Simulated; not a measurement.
All numbers below come from DFT PBE, scalar-relativistic, plane waves, PAW. Settings: cutoff 420 eV, Γ-centred meshes spaced at most about 0.3 Å⁻¹, and about 0.25 Å⁻¹ or finer for metals (2π included), Gaussian smearing. No spin polarisation.

All energies are static (0 K, no zero-point motion).

Two relaxed structures of ZrTiN₂:

A.

```yaml
crystal:
  lattice:
    - [3.07504, 0.00000, 0.00000]
    - [-1.53752, 2.66306, 0.00000]
    - [0.00000, 0.00000, 5.31241]
  atoms:
    - { symbol: Zr, position: [0.66667, 0.33333, 0.50000] }
    - { symbol: Ti, position: [0.33333, 0.66667, 0.00000] }
    - { symbol: N, position: [0.00000, 0.00000, 0.76260] }
    - { symbol: N, position: [0.00000, 0.00000, 0.23740] }
```

B.

```yaml
crystal:
  lattice:
    - [3.38576, 0.00000, 0.00000]
    - [0.00000, 6.78440, 0.00000]
    - [0.00000, 0.00000, 4.76612]
  atoms:
    - { symbol: Zr, position: [0.00000, 0.63327, 0.37861] }
    - { symbol: Zr, position: [0.50000, 0.36673, 0.87861] }
    - { symbol: Ti, position: [0.00000, 0.11985, 0.37351] }
    - { symbol: Ti, position: [0.50000, 0.88015, 0.87351] }
    - { symbol: N, position: [0.00000, 0.89051, 0.64029] }
    - { symbol: N, position: [0.50000, 0.63732, 0.10761] }
    - { symbol: N, position: [0.50000, 0.10949, 0.14029] }
    - { symbol: N, position: [0.00000, 0.36268, 0.60761] }
```

**Question.** Which would you expect to be lower, and how large is the difference?

**Answer.** A is lower, by 208 meV/atom. A has space group P-6m2 (No. 187), 10.9 Å³/atom and no gap on its mesh; B has Zr and Ti ordered on zinc blende sites, space group Pmn2_1 (No. 31), 13.7 Å³/atom and no gap. Counting N atoms around Ti and Zr (those within 1.25 times the shortest such distance or 1.15 times the sum of covalent radii), A has Zr 6, Ti 6 and B has Zr 4, Ti 4. The denser one is the lower, and pressure would at first widen the difference. In A, Zr has 6 N at 2.26 Å, 6 Zr at 3.08 Å and 6 Ti at 3.19 Å; around Ti lie 6 N at 2.18 Å, 6 Ti at 3.08 Å and 6 Zr at 3.19 Å; N has 3 Ti at 2.18 Å and 3 Zr at 2.26 Å. In B, Zr is surrounded by 4 N at 2.13–2.15 Å, 6 Ti at 3.30–3.48 Å and 6 Zr at 3.39–3.44 Å; around Ti lie 4 N at 1.99–2.03 Å, 6 Zr at 3.30–3.48 Å and 6 Ti at 3.35–3.39 Å; around N on its first site lie 3 Ti at 2.01–2.03 Å and 1 Zr at 2.15 Å; 1 more site not described. Origin: A, invented; B, invented, then shaken at random and relaxed again. Shaken at random and relaxed again, A came back. The lowest form computed isn't among them: it has Zr and Ti ordered on rock salt sites, space group R-3m (No. 166), 10.9 Å³/atom, is reached from a Materials Project cell and lies 86 meV/atom below the best shown.

Cells without such a test can be saddle points. Some structure types and database cells were kept out of the candidates from the start, so a known form may be missing.
